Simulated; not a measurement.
I:

```
I
1.0
     0.00000    2.36560    3.90984
     2.19225    0.00000    3.90984
     2.19225    2.36560    0.00000
I
1
Direct
  0.00000 0.00000 0.00000
```

- Program: an electronic-structure code
- Task: relaxation of cell and atoms
- Functional: PBEsol
- Dispersion: D3(BJ)
- Potentials or basis: all-electron LAPW, scalar-relativistic
- Basis error allowed: 0.001 eV/atom
- k mesh: 9 × 9 × 9
- Occupations: fermi-dirac, width 0.05 eV
- Spin: no spin polarisation

At the start: volume 40.55 Å³/atom.

Where does the relaxation end?

Over 9 steps the energy falls by 53.7 meV/atom and the volume is 33.80 Å³/atom (-16.7 %); space group I4/mmm (No. 139, to 0.05 Å).

Step by step:
```tsv
step	energy change (eV)	largest force (eV/Å)	volume (Å³)
1	0.0000	0.0000	40.55
2	-0.0346	0.0000	37.24
3	-0.0476	0.0000	34.79
4	-0.0512	0.0000	33.31
5	-0.0531	0.0000	33.69
6	-0.0535	0.0000	33.89
7	-0.0536	0.0000	33.85
8	-0.0536	0.0000	33.80
9	-0.0537	0.0000	33.80
```

Final structure:
```
CELL_PARAMETERS angstrom
0.00000 2.22331 3.42604
2.21846 0.00000 3.42604
2.21846 2.22331 0.00000
ATOMIC_POSITIONS crystal
I 0.00000 0.00000 0.00000
```

Caveat: the volume moved by over 15 %.

Timing: the PBEsol+D3(BJ) cell relaxation behind this took 61 s of wall time on one thread of Arm Neoverse V1, with a peak memory of 0.3 GiB. The command was `dft run input.yaml --threads 1 --pin off --max-ram 3072MiB --backend cpu --events-out ev --progress --plain --runs-dir out`. The host was shared, so the time is rough. The program was a development build.
